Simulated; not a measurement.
**LuF3 (P-3m1): zero-pressure volume and bulk modulus with PBE + D4**

An exercise on one series of results from a longer session: the logs are not shown, and one member is left open.

Program: an electronic-structure code. Level of theory: DFT PBE + D4, scalar-relativistic, plane waves, PAW. These are calculated values, not measurements.

1 further run of the same task is left out (set aside as unsound or not needed).

## The starting structure

It takes space group P-3m1 (No. 164, trigonal). Conventional cell: a = 3.806 Å, b = 3.806 Å, c = 4.229 Å, α = 90.00°, β = 90.00°, γ = 120.00°. F (site symmetry 3m) is surrounded by 3 Lu at 2.26 Å. F (site symmetry -3m) is surrounded by 2 Lu at 2.11 Å. Lu (site symmetry -3m) has 8 F at 2.11 to 2.26 Å as nearest neighbours.

As a file:

```
CELL_PARAMETERS angstrom
3.80615 0.00000 0.00000
-1.90308 3.29622 0.00000
0.00000 0.00000 4.22874
ATOMIC_POSITIONS crystal
F 0.33333 0.66667 0.62706
F 0.66667 0.33333 0.37294
F 0.00000 0.00000 0.00000
Lu 0.00000 0.00000 0.50000
```

At PBE, an earlier run found 7.85 GPa for this cell of 13.263 Å³/atom (8×8×6 mesh), gap on the mesh 6.85 eV. The cell is compressed at this level.

Set-up of the first run:

The input, input.yaml:

```yaml
crystal:
  lattice:
    - [3.8061502721, 0.0, 0.0]
    - [-1.903075136, 3.2962228263, 0.0]
    - [0.0, 0.0, 4.2287375103]
  atoms:
    - { symbol: F, position: [0.3333333333, 0.6666666667, 0.6270647787] }
    - { symbol: F, position: [0.6666666667, 0.3333333333, 0.3729352213] }
    - { symbol: F, position: [0.0, 0.0, 0.0] }
    - { symbol: Lu, position: [0.0, 0.0, 0.5] }
basis:
  ecutwfc: 420
  ecutrho_ratio: 4
kpoints:
  mp_grid: { grid: [8, 8, 6] }
hamiltonian:
  xc: pbe
  dispersion: d4
scf:
  occupations: { method: gaussian, width: 0.05 }
output:
  forces: true
  stress: true
  eigenvalues: true
relax:
  f_tol: 0.02
  max_steps: 40
  cell: { stress_tol: 0.2, fix: [volume] }
```

The run is started by

```console
dft run input.yaml --threads 4 --pin off --max-ram 6144MiB --backend cpu --events-out ev --progress --plain --runs-dir out
```

Steps of the session up to this table: At the given cell; Stepping to 13.829 Å³/atom; Stepping to 14.150 Å³/atom; Stepping to 14.175 Å³/atom; Volume × 0.98 of the new zero; Volume × 1.02 of the new zero; Volume × 0.96 of the new zero; Volume × 1.04 of the new zero.

One table of the session follows, with a row left open; its other results are not shown here.

It belongs to the step «Energy and pressure against volume». 

| volume (Å³/atom) | energy (meV/atom) | pressure (GPa) |
| --- | --- | --- |
| 13.608 | 6.44 | 3.78 |
| 13.891 | 1.54 | 1.80 |
| 14.175 | 0.00 | -0.06 |
| 14.458 | ? | ? |
| 14.742 | 5.63 | -3.11 |

Estimate the missing values for volume (Å³/atom) = 14.458.

Worked estimate for «energy (meV/atom)». A straight line through the neighbours (14.175, 0.00) and (14.742, 5.63) gives 0.00 + (5.63 − 0.00) × (14.458 − 14.175) / (14.742 − 14.175) = 2.81; a parabola fitted to 3 rows on both sides gives 1.36.

As computed: energy (meV/atom): 1.44; pressure (GPa): -1.63. In «energy (meV/atom)» the line misses by +1.37 and the parabola by -0.08.

Cost: 9 of the runs behind this (inputs of 4 atoms) took 3.5 to 6.6 s of wall time each (median 6.4 s), on 4 threads of Arm Neoverse V1. For example: PBE fixed-volume relaxation, 5.9 s. The hosts were shared, and the program was a development build.
